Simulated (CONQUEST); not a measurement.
The system is SrMoO3.

```
Mo Sr O
1.0
     4.08058    0.00000    0.00000
     0.00000    4.08058    0.00000
     0.00000    0.00000    4.08058
Mo Sr O
1 1 3
Direct
  0.00000 0.00000 0.00000
  0.50000 0.50000 0.50000
  0.50000 0.00000 0.00000
  0.00000 0.50000 0.00000
  0.00000 0.00000 0.50000
```

The cell is a database's computed one.

Base run:

| Item | Value |
| --- | --- |
| Program | CONQUEST 1.3 |
| Functional | PBE |
| Potentials or basis | PseudoDojo NC PBE, SZ, grid cutoff 150 Ha |
| k mesh | 7 × 7 × 7 |
| Occupations | fermi-dirac, width 0.05 eV |
| Spin | no spin polarisation |

Its results: band gap on the k mesh none (metal or under the smearing width); pressure -1.4 GPa.

Task: The run is repeated on the same cell with these changes: potentials or basis from PseudoDojo NC PBE, SZ, grid cutoff 150 Ha to PseudoDojo NC PBE, SZP, grid cutoff 150 Ha. What comes out?

Result: Band gap on the k mesh none (metal or under the smearing width); pressure -5.3 GPa.

Caveats: the atomic basis is small; the basis of atomic orbitals isn't converged, which shifts pressures, moduli and gaps.

Time and hardware: of two timed runs behind this (PBE single point), the shorter took 34 s of wall time and the longer 1.8 min, on one thread of Intel Xeon Platinum 8488C (Sapphire Rapids). Launch command: `OMP_NUM_THREADS=1 Conquest`. The hosts were shared, so the times are rough.
